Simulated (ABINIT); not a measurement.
Runs of ABINIT 10.8.3 (patched build) on TaN. Symmetry: Fm-3m, No. 225, cubic system. The conventional cell has a = 4.358 Å, b = 4.358 Å, c = 4.358 Å, α = 90.00°, β = 90.00°, γ = 90.00°. Ta (site symmetry m-3m) is surrounded by 6 N at 2.18 Å. Around N (site symmetry m-3m) lie 6 Ta at 2.18 Å. 

```tsv
task	level	potentials or basis	spin	U	k mesh	smearing	start of the occupation matrix	double counting (usepawu)	SCF steps with the typed occupation matrix (usedmatpu)	most SCF steps	SCF threshold (tolvrs)	mesh quality	gap on the mesh (eV)	pressure (GPa)	moment (μB)
band structure	PBE	JTH PAW PBE v2.0	SOC, no magnetisation	-	10 × 10 × 10	fermi-dirac 0.05 eV	-	-	-	-	-	not flagged	none	(a)	-
single point	LDA+U	JTH PAW LDA v2.0	collinear, ferromagnetic start	Ta d U = 6 eV	6 × 6 × 6	gaussian 0.05 eV	sensible	1	30	80	1e-07	coarse	none	14.8	0.00
band structure	PBE	JTH PAW PBE v2.0	off	-	10 × 10 × 10	fermi-dirac 0.05 eV	-	-	-	-	-	not flagged	none	14.3	-
single point	LDA+U	JTH PAW LDA v2.0	collinear, ferromagnetic start	Ta d U = 6 eV	6 × 6 × 6	gaussian 0.05 eV	random	1	20	100	1e-07	coarse	none	14.8	0.00
```

Alike in all rows: cell as given; cutoff (eV) 707.

Q: Fill in the values left out.

A: (a) 14.9.

Caveats: some runs use coarse meshes; spin-orbit coupling is left out, which moves the levels of the heavy elements (some runs).

A k mesh can miss the band edges, and rows without SOC leave out spin-orbit coupling on Ta.

A gap of «none» marks a metal or a gap under the smearing width.

Wall-clock times with 2 atoms in the input: PBE band structure, 40 s on one thread of AMD EPYC 9R45 (Zen 5); PBE band structure with spin-orbit coupling, 3.6 min on one thread of AMD EPYC 9R45 (Zen 5); LDA+U single point (2 runs), 4.1 to 4.7 min each on one thread of Arm Neoverse V2. Launch command: `abinit run.abi > log 2>&1`. The times give a sense of scale, and aren't a controlled comparison. The hosts were shared with other jobs.
